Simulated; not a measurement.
AsF3, one structure, two calculations

Cell: a computed structure from the Materials Project (it need not be an observed phase), taken as it stands.

Space group Pna2_1 (No. 33); a = 6.7629, b = 5.0685, c = 7.1507 Å.

```
site  Wyckoff  site symmetry       x       y       z
  As       4a              1  0.2092  0.4603  0.7559
  F5       4a              1  0.3195  0.1873  0.6448
  F9       4a              1  0.0607  0.0985  0.3111
 F13       4a              1  0.3097  0.1315  0.0430
```

One atom of each set is listed.

First run. The numbers come from a DFT calculation (PBE, plane waves and PAW, scalar-relativistic, 420 eV cutoff, Γ-centred 4×5×4 k-points, Fermi–Dirac smearing 0.02 eV).

| site | V_zz (10²¹ V/m²) | η |
| --- | --- | --- |
| As | -25.2 | 0.05 |
| F5 | 15.18 | 0.15 |
| F9 | 15.56 | 0.14 |
| F13 | 15.92 | 0.10 |

Second run. The same atoms and settings, except that the functional is r2SCAN and the cutoff is 500 eV.

Problem. Given the first result, estimate the second.

Solution. 

```
site   V_zz     η  change of V_zz
  As  -27.1  0.05           -1.98
  F5  15.75  0.14           +0.57
  F9  16.08  0.14           +0.52
 F13  16.43  0.10           +0.51
```

The largest change of V_zz is on As, from -25.2 to -27.1. In per cent, |V_zz| changes by +8 on As, +3 to +4 on F (all sites that start above 0.5).

For the first run: At this cell the principal stresses reach 5 GPa in size with PBE, which can matter for small gradients. The largest force is 0.6 eV/Å, so the atoms aren't at the calculated equilibrium and relaxing them would move these values.
For the second run: The largest force is 0.4 eV/Å, so the atoms aren't at the calculated equilibrium and relaxing them would move these values.

Of two timed runs behind this (inputs of 16 atoms), the shorter took 60 s of wall time and the longer 2.2 min, on one thread of Arm Neoverse V2. Launch command: `dft run input.yaml --threads 1 --pin off --max-ram 2560MiB --backend cpu --events-out ev --progress --plain --runs-dir out`. The hosts were shared, so the times are rough. The program was a development build.
